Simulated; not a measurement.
**Alloying InAs with Al**

Method: DFT PBE, scalar-relativistic, plane waves, PAW. Settings: 420 eV cutoff, 6×6×6 k-mesh, Gaussian smearing of 0.10 eV, no spin polarisation.

The relaxed crystal:

```
In As
1.0
     0.00000    0.00000    7.17290
     0.00000    7.56064    0.00000
    -6.54771   -3.78032    0.00000
In As
6 6
Direct
  0.50049 0.33333 0.33333
  0.50049 0.00000 0.66667
  0.50049 0.66667 0.00000
  0.00049 0.66667 0.66667
  0.00049 0.33333 0.00000
  0.00049 0.00000 0.33333
  0.87501 0.33333 0.33333
  0.87501 0.00000 0.66667
  0.87501 0.66667 0.00000
  0.37501 0.66667 0.66667
  0.37501 0.33333 0.00000
  0.37501 0.00000 0.33333
```

Al takes some of the 6 In sites (atoms counted from 1 in the order above); cell and atoms are relaxed within the symmetry of each ordered start. The mixing energy is per mixed site over the two end members in this structure and cell, which needn't be the stable phases, so a gain doesn't show that the mixture is stable. These are small ordered cells, not random alloys. Gaps are Kohn–Sham gaps, read on the k-mesh where the zone wasn't searched.

| x(Al) | sites with Al | ΔH_mix (meV/site) | V (Å³/atom) | excess V (%) | space group | gap (eV) |
| --- | --- | --- | --- | --- | --- | --- |
| 0.000 | none | 0.0 | 29.59 | 0.00 | P6_3mc (186) | metal |
| 0.167 | 5 | 8.5 | 28.44 | -0.49 | P31m (157) | metal |
| 0.500 | 1 3 6 | 9.9 | 26.26 | -1.07 | Cm (8) | 0.58 |
| 0.500 | 1 2 3 | 56.8 | 26.37 | -0.66 | P3m1 (156) | 0.37 |
| 0.667 | 1 2 4 5 | 2.7 | 25.27 | -1.02 | Cmc2_1 (36) | 0.99 |
| 0.833 | 1 2 4 5 6 | 7.6 | 24.36 | -0.62 | P31m (157) | 1.35 |
| 1.000 | all | 0.0 | 23.50 | 0.00 | P6_3mc (186) | 1.69 |

1 further run of this set didn't finish or converge.

Cost: 7 runs of about 73 core-minutes in all, on Arm Neoverse V1 (shared hosts).